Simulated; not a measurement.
This input for CoSn was spoiled on purpose:

```yaml
crystal:
  lattice:
    - [5.243748292202, 0.0, 0.0]
    - [-2.621874146101, 4.541219232098, 0.0]
    - [0.0, 0.0, 4.1829415985]
  atoms:
    - { symbol: Co, position: [0.0, 0.5, 0.0], spin: 1.5 }
    - { symbol: Co, position: [0.5, 0.5, 0.0], spin: 1.5 }
    - { symbol: Co, position: [0.5, 0.0, 0.0], spin: 1.5 }
    - { symbol: Sn, position: [0.6666666666667, 0.3333333333333, 0.5] }
    - { symbol: Sn, position: [0.3333333333333, 0.6666666666667, 0.5] }
    - { symbol: Sn, position: [0.0, 0.0, 0.0] }
basis:
  ecutwfc: 500
  ecutrho_ratio: 4
kpoints:
  mp_grid: { grid: [6, 6, 8] }
hamiltonian:
  xc: r2scan
  hubbard: { sites: [{ species: Co, l: f, u_eff: 30.0 }] }
scf:
  occupations: { method: gaussian, width: 0.05 }
  max_iter: 75
output:
  forces: true
  stress: true
magnetization:
  spin_polarized: true
```

Launched as:
```sh
dft run input.yaml --threads 4 --pin off --max-ram 7168MiB --backend cpu --events-out ev --progress --plain --runs-dir out
```

Question: What is wrong with it?

Answer: A U on a shell that isn't there. Against the sound input: hamiltonian.hubbard: {"sites": [{"species": "Co", "l": "f", "u_eff": 30.0}]} (the cap on iterations is only a precaution).

What the program printed:

```
Error: inconsistent input (hamiltonian.hubbard.sites[].l, hamiltonian.hubbard.sites[].shell): the file of Co doesn't list 4f, and it can't be added: PBE doesn't bind the shell 4f of the free atom, whose level lies at +1.10 eV. Type an atom or ion with it (hamiltonian.pseudopotentials.projection_atoms), take another file or name another shell
```

The input was refused before any iteration. Cost: 0.14 s on 4 threads of Arm Neoverse V2, with other jobs on the host, peak memory 0.09 GiB. The run before the change (r²SCAN, 500 eV, 6×6×8 mesh) gave:

| run | P (GPa) | gap on the mesh (eV) | cell moment (μB) | largest force component (eV/Å) |
| --- | --- | --- | --- | --- |
| sound | 0.0 | metal | 0.00 | 0.000 |

The two runs also differ in their start: the sound one had the moments 0.05, 0.05, 0.05, 0.00, 0.00, 0.00 μB typed, and went on from the state of an earlier run.

The chain of runs began from a structure of the Materials Project database, expanded in volume; all values here are this work's own. Such entries can be computed or ordered models and not known phases.
